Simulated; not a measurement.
A 12-atom cell of ZrO2 (Pnma) from a materials database at its r2SCAN geometry, run at 2 levels of theory. Calculated for a static, non-magnetic cell.

The PBE+SOC input:
```yaml
crystal:
  lattice:
    - [7.6756453801, 0.0, 0.0]
    - [0.0, 3.4462622744, 0.0]
    - [0.0, 0.0, 5.4180121869]
  atoms:
    - { symbol: Zr, position: [0.8307090935, 0.25, 0.1445299876] }
    - { symbol: Zr, position: [0.3307090935, 0.25, 0.3554700124] }
    - { symbol: Zr, position: [0.6692909065, 0.75, 0.6445299876] }
    - { symbol: Zr, position: [0.1692909065, 0.75, 0.8554700124] }
    - { symbol: O, position: [0.1098840038, 0.25, 0.1080114274] }
    - { symbol: O, position: [0.3564355782, 0.75, 0.1298096705] }
    - { symbol: O, position: [0.8564355782, 0.75, 0.3701903295] }
    - { symbol: O, position: [0.6098840038, 0.25, 0.3919885726] }
    - { symbol: O, position: [0.3901159962, 0.75, 0.6080114274] }
    - { symbol: O, position: [0.1435644218, 0.25, 0.6298096705] }
    - { symbol: O, position: [0.6435644218, 0.25, 0.8701903295] }
    - { symbol: O, position: [0.8901159962, 0.75, 0.8919885726] }
kpoints:
  mp_grid: { grid: [4, 8, 6] }
  band_path:
    path:
      - [0.0, 0.0, 0.0]
      - [0.5, 0.0, 0.0]
      - [0.5, 0.5, 0.0]
      - [0.0, 0.5, 0.0]
      - [0.0, 0.0, 0.5]
      - [0.5, 0.0, 0.5]
      - [0.5, 0.5, 0.5]
      - [0.0, 0.5, 0.5]
      - [0.0, 0.390625, 0.0]
      - [0.0, 0.35, 0.0]
    npoints: 1
hamiltonian:
  xc: pbe
scf:
  occupations: { method: fixed }
  n_extra_bands: 14
magnetization:
  noncollinear: true
  spin_orbit: true
output:
  forces: true
  stress: true
  eigenvalues: true
```

Main results, then, where recorded, the levels near the gap in eV from the Fermi energy (columns number the bands from 0), one row a point of the path (Γ, X, S, Y, Z, U, R, T, Y–Γ (0.22), Y–Γ (0.30)):
```
Crystal: 12 atoms, lattice volume = 143.319 Å³
Symmetry: 8 space group operations + 8 with time reversal
Magnetic group: BNS 62.442 (UNI 540)
```
```
Basis set: ecut = 420 eV, 2793 PW (Γ)
k-points: 60 of 192
SCF 1 converged in 9 iterations: F = -21299.279646 eV  dr2 = 3.14e-8
Free energy (F): -21299.279646 eV
Fermi energy:    10.041555 eV
--- Forces (eV/Å), atoms counted from 1 ---
  atom   1  Zr    -0.02861      0.00000    -0.00914
  atom   2  Zr    -0.02861      0.00000      0.00914
  atom   3  Zr      0.02861      0.00000    -0.00914
  atom   4  Zr      0.02861      0.00000      0.00914
  atom   5  O     -0.00896      0.00000      0.04449
  atom   6  O       0.07879      0.00000    -0.03823
  atom   7  O       0.07879      0.00000      0.03823
  atom   8  O     -0.00896      0.00000    -0.04449
  atom   9  O       0.00896      0.00000      0.04449
  atom  10  O     -0.07879      0.00000    -0.03823
  atom  11  O     -0.07879      0.00000      0.03823
  atom  12  O       0.00896      0.00000    -0.04449
--- Stress (GPa, compression-positive) ---
        3.539639       0.000000       0.000000
        0.000000       3.429211       0.000000
        0.000000       0.000000       3.384064
  P = ⅓ Tr σ = 3.4510 GPa (34.510 kbar)
```

PBE+SOC gives an indirect gap of 4.15 eV, from Y–Γ (0.22 of the way from Y) to Γ; the least direct gap is 4.35 eV at Y–Γ (0.30 of the way from Y).

Problem. In the first input these blocks are replaced (the band path and keys that only write files left aside):
```yaml
kpoints:
  mp_grid: { grid: [2, 4, 4] }
hamiltonian:
  xc: pbe0
scf:
  occupations: { method: fixed }
  n_extra_bands: 7
```
(magnetization left out)
What comes out?

Solution.
```
Basis set: ecut = 420 eV, 2793 PW (Γ)
k-points: 18 of 32
SCF 1 stopped early in 3 iterations: F = -21295.847462 eV  dr2 = 6.41e-4
Exchange kernel: α = 0.2500, full range, Wigner–Seitz truncation, v(0) = 9288.8535 eV·Å³, q-mesh 2×4×4
SCF 2 stopped early in 7 iterations: F = -21304.060479 eV  dr2 = 3.87e-5
hybrid outer 1: dexx = +9.775e-2 eV, tail = 1.66e-4 eV
SCF 3 converged in 8 iterations: F = -21304.060560 eV  dr2 = 6.02e-9
hybrid outer 2: dexx = +1.148e-5 eV, tail = 5.12e-8 eV, Δε = 3.63e-3 eV, ΔF = 7.55e-3 eV/Å
Free energy (F): -21304.060561 eV
Fermi energy:    8.487428 eV
--- Forces (eV/Å), atoms counted from 1 ---
  atom   1  Zr      0.01261      0.00000    -0.01271
  atom   2  Zr      0.01261      0.00000      0.01271
  atom   3  Zr    -0.01261      0.00000    -0.01271
  atom   4  Zr    -0.01261      0.00000      0.01271
  atom   5  O       0.02395      0.00000    -0.07076
  atom   6  O     -0.19049      0.00000      0.07596
  atom   7  O     -0.19049      0.00000    -0.07596
  atom   8  O       0.02395      0.00000      0.07076
  atom   9  O     -0.02395      0.00000    -0.07076
  atom  10  O       0.19049      0.00000      0.07596
  atom  11  O       0.19049      0.00000    -0.07596
  atom  12  O     -0.02395      0.00000      0.07076
--- Stress (GPa, compression-positive) ---
       -2.153312       0.000000       0.000000
        0.000000      -2.525611       0.000000
        0.000000       0.000000      -2.382017
  P = ⅓ Tr σ = -2.3536 GPa (-23.536 kbar)
```
```tsv
band_45	band_46	band_47	band_48	band_49	band_50
-0.466	-0.454	-0.163	6.673	7.099	7.147
-0.533	-0.312	-0.312	7.083	7.083	7.260
-0.337	-0.337	-0.337	7.391	7.391	7.391
-0.330	0.000	0.000	7.146	7.146	7.468
-0.441	-0.352	-0.352	7.013	7.013	7.551
-0.504	-0.307	-0.307	7.401	7.401	7.418
-0.347	-0.347	-0.347	7.226	7.226	7.226
-0.608	-0.248	-0.248	6.878	6.878	7.590
-0.250	-0.204	0.101	6.840	7.119	7.500
-0.282	-0.253	0.084	6.795	7.056	7.479
```
With PBE0 the valence top lies at Y–Γ (0.22 of the way from Y) and the conduction bottom at Γ, 6.57 eV higher; the smallest vertical gap, at Y–Γ (0.30 of the way from Y), is 6.71 eV. The mean pressure at these positions is -2.4 GPa, compression counted positive. The stress of a hybrid is loosely converged here.

The hybrids run on coarser meshes, which limits their stresses and small splittings of levels.

Totals of different functionals, or with and without spin-orbit coupling, can't be compared.

Only the levels marked +SOC include spin-orbit coupling.

Cost: 5 timed runs behind this (inputs of 12 atoms) needed 6.7 to 46 s of wall time each (median 23 s), on one NVIDIA H100 GPU, with 2 threads of AMD EPYC 7R13 (Zen 3). For example: PBE band structure, 6.7 s; r2SCAN relaxation, 23 s; PBE relaxation, 39 s; PBE0 single point, 46 s. Each time covers all that its run computed. The hosts were shared, so the times are rough. The program was a development build.
